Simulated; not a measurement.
# Stress against strain in CdTe

```
CELL_PARAMETERS angstrom
4.63327 0.00000 0.00000
-2.31663 4.01253 0.00000
0.00000 0.00000 7.60243
ATOMIC_POSITIONS crystal
Cd 0.33333 0.66667 0.00036
Cd 0.66667 0.33333 0.50036
Te 0.33333 0.66667 0.37464
Te 0.66667 0.33333 0.87464
```

Atom numbers follow the list: Cd1, Cd2, Te3, Te4.

Structure from Materials Project entry mp-12779 (possibly hypothetical), not relaxed further.

No spin–orbit coupling, which matters for the heavy atoms here.

Method: DFT, PBE, all-electron LAPW, scalar-relativistic.

The runs use a Γ-centred 8×8×4 k mesh, Fermi–Dirac smearing of 0.01 eV, basis error target 0.5 meV/atom, no spin polarisation.

The strain is applied along the Cartesian axes of the cell as listed (the other components stay zero). Fractional coordinates are held (clamped ions).

σ is the change of stress from the unstrained cell, whose pressure is 0.98 GPa (positive in compression); in σ tension is positive, so slopes are stress–strain coefficients at that pressure.

Only quantities that a quadratic follows smoothly over the whole series are listed; rougher ones are left out.

| εzz | σzz (GPa) | σxx (GPa) |
| --- | --- | --- |
| -0.0300 | -3.10 | -0.52 |
| -0.0200 | -1.95 | -0.34 |
| -0.0100 | -0.92 | -0.16 |
| 0.0000 | 0.00 | 0.00 |
| 0.0100 | 0.82 | 0.16 |
| 0.0300 | 2.22 | 0.45 |

**Question.** Fit the series and read off the stiffness at zero strain.

**Answer.** Least-squares fits y = p0 + p1 x + p2 x² to the rows give σzz (GPa): p1 = 88.4, p2 = -490; σxx (GPa): p1 = 16.2, p2 = -42. So C33 = 88 GPa and C13 = 16 GPa, for these axes.

**Question.** One run, at εzz = 0.0200, is withheld. Predict its row.

**Answer.** The fits give 1.57, 0.31; the run gave 1.56, 0.31.

Run times: 7 timed runs behind this (inputs of 4 atoms) took 90 s to 3.1 min of wall time each (median 2 min), on one thread of Arm Neoverse V2 or Intel Xeon Platinum 8488C (Sapphire Rapids), where recorded. Some hosts were shared with other jobs. The program was a development build.
